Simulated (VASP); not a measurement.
# H4CN2O (P-42_1m) in VASP: single point with PBE

Aim: the single point of H4CN2O with PBE.

Program: VASP 6.6.1. These are calculated values, not measurements. Logs are shortened: lines on timing, memory, paths and dates and some standing lists are left out, and cuts for length are marked.

## (1) The undisturbed crystal

The structure is tetragonal, space group P-42_1m (No. 113). Conventional cell: a = 5.578 Å, b = 5.578 Å, c = 4.686 Å, α = 90.00°, β = 90.00°, γ = 90.00°. H (site symmetry m) is surrounded by 1 N at 1.00 Å. H (site symmetry m) has 1 N at 1.00 Å as nearest neighbours. C (site symmetry 2mm) is surrounded by 1 O at 1.26 Å and 2 N at 1.34 Å. N (site symmetry m) has 2 H at 1.00 Å as nearest neighbours. O (site symmetry 2mm) has 1 C at 1.26 Å as nearest neighbours.

## (2) Single point, PBE (ions relaxed at fixed cell)

The input, INCAR:

```
SYSTEM = H4CN2O
ALGO = Normal
EDIFF = 1E-7
ENCUT = 520
GGA = PE
ISIF = 2
ISMEAR = -1
LASPH = .TRUE.
LCHARG = .FALSE.
LREAL = Auto
LWAVE = .FALSE.
NBANDS = 38
NELM = 100
PREC = Accurate
SIGMA = 0.02
```

The input, KPOINTS:

```
k-points
0
G
  4 4 5
  0 0 0
```

The input, POSCAR:

```
H4CN2O
1.0
    5.5780000000      0.0000000000      0.0000000000
    0.0000000000      5.5780000000      0.0000000000
    0.0000000000      0.0000000000      4.6860000000
H C N O
8 2 4 2
Direct
    0.2597193920      0.7597193920      0.2841704736
    0.7597193920      0.7402806080      0.7158295264
    0.7402806080      0.2402806080      0.2841704736
    0.2402806080      0.2597193920      0.7158295264
    0.1435189372      0.6435189372      0.9629564116
    0.6435189372      0.8564810628      0.0370435884
    0.8564810628      0.3564810628      0.9629564116
    0.3564810628      0.1435189372      0.0370435884
    0.0000000000      0.5000000000      0.3303593549
    0.5000000000      0.0000000000      0.6696406451
    0.1459652215      0.6459652215      0.1804316509
    0.6459652215      0.8540347785      0.8195683491
    0.8540347785      0.3540347785      0.1804316509
    0.3540347785      0.1459652215      0.8195683491
    0.0000000000      0.5000000000      0.6019460905
    0.5000000000      0.0000000000      0.3980539095
```

Potentials or basis: VASP PAW PBE potentials, release 64 (H, C, N, O).

The run is started by

```sh
> cat potpaw_PBE.64/H/POTCAR potpaw_PBE.64/C/POTCAR potpaw_PBE.64/N/POTCAR potpaw_PBE.64/O/POTCAR > POTCAR
> mpirun -np 1 vasp_std > vasp.out
```

OUTCAR:

```text
SYSTEM = H4CN2O
   EDIFF = 1E-7
   ENCUT = 520
   GGA = PE
   ISIF = 2
   ISMEAR = -1
   LASPH = .TRUE.
   LREAL = Auto
   NELM = 100
   PREC = Accurate

 ion  position               nearest neighbor table
   1  0.260  0.760  0.284-  11 1.02
   2  0.760  0.740  0.716-  12 1.02
   3  0.740  0.240  0.284-  13 1.02
   4  0.240  0.260  0.716-  14 1.02
   5  0.144  0.644  0.963-  11 1.02
   6  0.644  0.856  0.037-  12 1.02
   7  0.856  0.356  0.963-  13 1.02
   8  0.356  0.144  0.037-  14 1.02
   9  0.000  0.500  0.330-  15 1.27  13 1.35  11 1.35
  10  0.500  0.000  0.670-  16 1.27  14 1.35  12 1.35
  11  0.146  0.646  0.180-   5 1.02   1 1.02   9 1.35
  12  0.646  0.854  0.820-   6 1.02   2 1.02  10 1.35
  13  0.854  0.354  0.180-   7 1.02   3 1.02   9 1.35
  14  0.354  0.146  0.820-   8 1.02   4 1.02  10 1.35
  15  0.000  0.500  0.602-   9 1.27
  16  0.500  0.000  0.398-  10 1.27

  LATTYP: Found a simple tetragonal cell.
 ALAT       =     5.5780000000
 C/A-ratio  =     0.8400860523

  Lattice vectors:

 A1 = (   5.5780000000,   0.0000000000,   0.0000000000)
 A2 = (   0.0000000000,   5.5780000000,   0.0000000000)
 A3 = (   0.0000000000,   0.0000000000,   4.6860000000)

Analysis of symmetry for initial positions (statically):
=====================================================================
 Subroutine PRICEL returns:
 Original cell was already a primitive cell.

 Routine SETGRP: Setting up the symmetry group for a
 simple tetragonal supercell.

 Subroutine GETGRP returns: Found  8 space group operations
 (whereof  4 operations were pure point group operations)
 out of a pool of 16 trial point group operations.

The static configuration has the point symmetry S_4 .
 The point group associated with its full space group is D_2d.

Analysis of symmetry for dynamics (positions and initial velocities):
=====================================================================
 Subroutine PRICEL returns:
 Original cell was already a primitive cell.

 Routine SETGRP: Setting up the symmetry group for a
 simple tetragonal supercell.

 Subroutine GETGRP returns: Found  8 space group operations
 (whereof  4 operations were pure point group operations)
 out of a pool of 16 trial point group operations.

The dynamic configuration has the point symmetry S_4 .
 The point group associated with its full space group is D_2d.

 Subroutine INISYM returns: Found  8 space group operations
 (whereof  4 operations are pure point group operations),
 and found     1 'primitive' translations

----------------------------------------------------------------------------------------

                                     Primitive cell

  volume of cell :     145.8006

  direct lattice vectors                    reciprocal lattice vectors
     5.578000000  0.000000000  0.000000000     0.179275726  0.000000000  0.000000000
     0.000000000  5.578000000  0.000000000     0.000000000  0.179275726  0.000000000
     0.000000000  0.000000000  4.686000000     0.000000000  0.000000000  0.213401622

  length of vectors
     5.578000000  5.578000000  4.686000000     0.179275726  0.179275726  0.213401622

  position of ions in fractional coordinates (direct lattice)
     0.259719392  0.759719392  0.284170474
     0.759719392  0.740280608  0.715829526
     0.740280608  0.240280608  0.284170474
     0.240280608  0.259719392  0.715829526
     0.143518937  0.643518937  0.962956412
     0.643518937  0.856481063  0.037043588
[... 8 lines left out ...]
     0.000000000  0.500000000  0.601946091
     0.500000000  0.000000000  0.398053909

  ion indices of the primitive-cell ions
   primitive index   ion index
                 1           1
                 2           2
                 3           3
                 4           4
                 5           5
                 6           6
[... 8 lines left out ...]
                15          15
                16          16

----------------------------------------------------------------------------------------

 KPOINTS: k-points

Automatic generation of k-mesh.
 Grid dimensions read from file:
 generate k-points for:    4    4    5

 Generating k-lattice:

  Cartesian coordinates                     Fractional coordinates (reciprocal lattice)
     0.044818932  0.000000000  0.000000000     0.250000000  0.000000000  0.000000000
     0.000000000  0.044818932  0.000000000     0.000000000  0.250000000  0.000000000
     0.000000000  0.000000000  0.042680324     0.000000000  0.000000000  0.200000000

  Length of vectors
     0.044818932  0.044818932  0.042680324

  Shift w.r.t. Gamma in fractional coordinates (k-lattice)
     0.000000000  0.000000000  0.000000000

 Subroutine IBZKPT returns following result:
 ===========================================

 Found     18 irreducible k-points:

 Following reciprocal coordinates:
            Coordinates               Weight
  0.000000  0.000000  0.000000      1.000000
  0.250000  0.000000  0.000000      4.000000
  0.500000  0.000000  0.000000      2.000000
  0.250000  0.250000  0.000000      4.000000
  0.500000  0.250000  0.000000      4.000000
  0.500000  0.500000  0.000000      1.000000
[... 10 lines left out ...]
  0.500000  0.250000  0.400000      8.000000
  0.500000  0.500000  0.400000      2.000000
   k-points           NKPTS =     18   k-points in BZ     NKDIM =     18   number of bands    NBANDS=     38
   number of dos      NEDOS =    301   number of ions     NIONS =     16
   total plane-waves  NPLWV =  63504
   dimension x,y,z NGX =    42 NGY =   42 NGZ =   36
   dimension x,y,z NGXF=    84 NGYF=   84 NGZF=   72
   ions per type =               8   2   4   2
   NGX,Y,Z   is equivalent  to a cutoff of  12.52, 12.52, 12.77 a.u.
   NGXF,Y,Z  is equivalent  to a cutoff of  25.04, 25.04, 25.54 a.u.
 SYSTEM =  H4CN2O
   PREC   = accura    normal or accurate (medium, high low for compatibility)
   ISTART =      0    job   : 0-new  1-cont  2-samecut
   ICHARG =      2    charge: 1-file 2-atom 10-const
   ISPIN  =      1    spin polarized calculation?
   LNONCOLLINEAR =      F non collinear calculations
   LSORBIT =      F    spin-orbit coupling
   LASPH  =      T    aspherical Exc in radial PAW
   ENCUT  =  520.0 eV  38.22 Ry    6.18 a.u.  10.37 10.37  8.71*2*pi/ulx,y,z
   NELM   =    100;   NELMIN=  2; NELMDL= -5     # of ELM steps
   EDIFF  = 0.1E-06   stopping-criterion for ELM
   LREAL  =      T    real-space projection
   EDIFFG = 0.1E-05   stopping-criterion for IOM
   NSW    =      0    number of steps for IOM
   IBRION =     -1    ionic relax: 0-MD 1-quasi-New 2-CG
   NFREE  =      0    steps in history (QN), initial steepest desc. (CG)
   ISIF   =      2    stress and relaxation
   ISYM   =      2    0-nonsym 1-usesym 2-fastsym
   POTIM  = 0.5000    time-step for ionic-motion
   TEBEG  =    0.0;   TEEND  =   0.0 temperature during run
   PSTRESS=    0.0 pullay stress
   NELECT =      48.0000    total number of electrons
   NUPDOWN=      -1.0000    fix difference up-down
   EMIN   =  10.00;   EMAX   =-10.00  energy-range for DOS
   EFERMI =   0.00;   METHOD = LEGACY
   ISMEAR =    -1;   SIGMA  =   0.02  broadening in eV -4-tet -1-fermi 0-gaus
   EFERMI_NEDOS =   21; number of points for ismear=-14 and -15
   IALGO  =     38    algorithm
   IMIX   =      4    mixing-type and parameters
     AMIX     =   0.40;   BMIX     =  1.00
     AMIX_MAG =   1.60;   BMIX_MAG =  1.00
  volume/ion in A,a.u.               =       9.11        61.49
  Fermi-wavevector in a.u.,A,eV,Ry     =   1.130409  2.136163 17.385847  1.277824
  Thomas-Fermi vector in A             =   2.267105
   LORBIT       =      0    0 simple, 1 ext, 2 COOP (PROOUT), +10 PAW based schemes
   GGA     = PE    functional components
   LHFCALC =     F    Hartree Fock is set to
   AEXX    =    0.0000 exact exchange contribution
   IVDW    =     0    specifies the selected vdW correction
   LEPSILON=     F    determine dielectric tensor
   LRPA    =     F    only Hartree local field effects (RPA)
 non-spin polarized calculation
  energy-cutoff  :      520.00
  volume of cell :      145.80
 maximum number of plane-waves:      3957
 NGX is ok and might be reduce to    42
   NGX = 21   NGY = 21   NGZ = 17

 number of electron      47.9999982 magnetization

 Free energy of the ion-electron system (eV)
  ---------------------------------------------------
  ext. energy  EPLUGINS =         0.00000000
  ---------------------------------------------------
  free energy    TOTEN  =       -97.36774705 eV

  energy without entropy =      -97.36774705  energy(sigma->0) =      -97.36774705

 E-fermi :  -0.6498     XC(G=0):  -7.9382

 val. band max:       -1.1427199725   @ k =   0.0000   0.0000   0.0000
 cond. band min:       3.9830625535   @ k =   0.0000   0.0000   0.0000
 fundamental gap:      5.1257825260
 Fermi energy:        -0.6497734956

 k-point     1 :       0.0000    0.0000    0.0000
  band No.  band energies     occupation
      1     -21.5863      2.00000
      2     -21.3897      2.00000
      3     -18.0748      2.00000
      4     -18.0230      2.00000
      5     -16.9796      2.00000
      6     -16.9796      2.00000
[... 28 lines left out ...]
     35      10.1696      0.00000
     36      10.2199      0.00000

 k-point     2 :       0.2500    0.0000    0.0000
  band No.  band energies     occupation
      1     -21.5579      2.00000
      2     -21.4191      2.00000
      3     -18.0668      2.00000
      4     -18.0303      2.00000
      5     -16.9787      2.00000
      6     -16.9786      2.00000
[... 28 lines left out ...]
     35       9.8713      0.00000
     36      10.0994      0.00000
[... 583 lines left out ...]
     35       9.8322      0.00000
     36       9.8322      0.00000

 k-point    18 :       0.5000    0.5000    0.4000
  band No.  band energies     occupation
      1     -21.3944      2.00000
      2     -21.3944      2.00000
      3     -18.3002      2.00000
      4     -18.3002      2.00000
      5     -16.9698      2.00000
      6     -16.9698      2.00000
[... 28 lines left out ...]
     35      10.4240      0.00000
     36      10.4240      0.00000
 [bands above 36 left out]

------------------------ aborting loop because EDIFF is reached ----------------------------------------

  FORCE on cell =-STRESS in cart. coord.  units (eV):
  Direction    XX          YY          ZZ          XY          YZ          ZX
  --------------------------------------------------------------------------------------
  -------------------------------------------------------------------------------------
  Total        0.7354045      0.7354045      1.3629030      0.0000000      0.0000000      0.0000000
  in kB        8.0812320      8.0812320     14.9767035      0.0000000      0.0000000      0.0000000
  external PRESSURE =      10.3797225 kB  Pullay stress =       0.0000000 kB

 VOLUME and BASIS-vectors are now :
 -----------------------------------------------------------------------------
  energy-cutoff  :      520.00
  volume of cell :      145.80
      direct lattice vectors                 reciprocal lattice vectors
     5.578000000  0.000000000  0.000000000     0.179275726  0.000000000  0.000000000
     0.000000000  5.578000000  0.000000000     0.000000000  0.179275726  0.000000000
     0.000000000  0.000000000  4.686000000     0.000000000  0.000000000  0.213401622

 POSITION                                       TOTAL-FORCE (eV/Angst)
 -----------------------------------------------------------------------------------
      1.44871      4.23771      1.33162        -0.011475     -0.011475     -0.011527
      4.23771      4.12929      3.35438        -0.011475      0.011475      0.011527
      4.12929      1.34029      1.33162         0.011475      0.011475     -0.011527
      1.34029      1.44871      3.35438         0.011475     -0.011475      0.011527
      0.80055      3.58955      4.51241         0.002689      0.002689      0.013124
      3.58955      4.77745      0.17359         0.002689     -0.002689     -0.013124
[... 8 lines left out ...]
      0.00000      2.78900      2.82072        -0.000000     -0.000000      0.309457
      2.78900      0.00000      1.86528        -0.000000     -0.000000     -0.309457
 -----------------------------------------------------------------------------------
    total drift:                                0.000000      0.000000     -0.000000

  FREE ENERGIE OF THE ION-ELECTRON SYSTEM (eV)
  ---------------------------------------------------
  free  energy   TOTEN  =       -97.3677470468 eV

  energy  without entropy=      -97.3677470468  energy(sigma->0) =      -97.36774705
```

Run time: 76 s. Hardware: 1 thread of AMD EPYC 9R45 (Zen 5), shared host; peak memory 0.23 GiB.

What came out:

```
Free energy            : -97.3677 eV
Pressure               : 1.0 GPa
Largest force          : 0.309 eV/Å
Band gap on the k mesh : 5.13 eV, direct
```

Forces in eV/Å, atoms in the order of the input:
```
H   -0.011 -0.011 -0.012
H   -0.011  0.011  0.012
H    0.011  0.011 -0.012
H    0.011 -0.011  0.012
H    0.003  0.003  0.013
H    0.003 -0.003 -0.013
H   -0.003 -0.003  0.013
H   -0.003  0.003 -0.013
C    0.000  0.000 -0.255
C    0.000  0.000  0.255
N    0.035  0.035 -0.023
N    0.035 -0.035  0.023
N   -0.035 -0.035 -0.023
N   -0.035  0.035  0.023
O    0.000  0.000  0.309
O    0.000  0.000 -0.309
```

Caveat: an odd mesh through Γ misses points on the zone boundary, where band edges often lie.
